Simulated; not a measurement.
Geometry optimisation: input, command and trajectory.

```yaml
crystal:
  lattice:
    - [2.9946891235, 0.0, 0.0]
    - [0.0, 2.9946891235, 0.0]
    - [0.0, 0.0, 2.9007380922]
  atoms:
    - { symbol: Si, position: [0.5, 0.5, 0.5] }
    - { symbol: Ru, position: [0.0, 0.0, 0.0] }
basis:
  ecutwfc: 420
kpoints:
  mp_grid: { grid: [18, 18, 18] }
hamiltonian:
  xc: pbe
scf:
  occupations: { method: gaussian, width: 0.1 }
output:
  forces: true
  stress: true
  eigenvalues: true
  write_density: true
  write_potential: true
  elf: true
  volumetric_format: npy
relax:
  adjacent_minimum: "off"
  f_tol: 0.008
  max_steps: 40
  cell: { stress_tol: 0.015, fix: [a, b, gamma] }
```

```bash
dft run input.yaml --threads 1 --pin off --max-ram 1331MiB --backend cpu --events-out ev --progress --plain --runs-dir out
```

Level of theory: DFT PBE, scalar-relativistic, plane waves, PAW.

Of 4 frames 3 are shown, positions in Å and forces in eV/Å; the SCF threshold varies from step to step. Steps run on the plane waves of an earlier cell, with a Pulay correction in the pressure. The basis is chosen afresh for the last frame, the zero of the energies, and at times for earlier ones too; energy and pressure step there, also at an unchanged geometry.

```xyz
2
Lattice="2.9947 0.0000 0.0000 0.0000 2.9947 0.0000 0.0000 0.0000 2.9007" Properties=species:S:1:pos:R:3:forces:R:3 pbc="T T T" step=1 free_energy_over_end_meV_per_atom=0.14 pressure_GPa=-6.26
Si    1.4973    1.4973    1.4504    0.0000    0.0000    0.0000
Ru    0.0000    0.0000    0.0000    0.0000    0.0000    0.0000
2
Lattice="2.9947 0.0000 0.0000 0.0000 2.9947 0.0000 0.0000 0.0000 2.9135" Properties=species:S:1:pos:R:3:forces:R:3 pbc="T T T" step=2 free_energy_over_end_meV_per_atom=0.08 pressure_GPa=-7.29
Si    1.4973    1.4973    1.4568    0.0000    0.0000    0.0000
Ru    0.0000    0.0000    0.0000    0.0000    0.0000    0.0000
2
Lattice="2.9947 0.0000 0.0000 0.0000 2.9947 0.0000 0.0000 0.0000 2.9085" Properties=species:S:1:pos:R:3:forces:R:3 pbc="T T T" step=4 free_energy_over_end_meV_per_atom=0.00 pressure_GPa=-6.89
Si    1.4973    1.4973    1.4543    0.0000    0.0000    0.0000
Ru    0.0000    0.0000    0.0000    0.0000    0.0000    0.0000
```

The PBE cell relaxation behind this (2 atoms in its input) took 82 s on one thread (processor not recorded). The program was a development build.
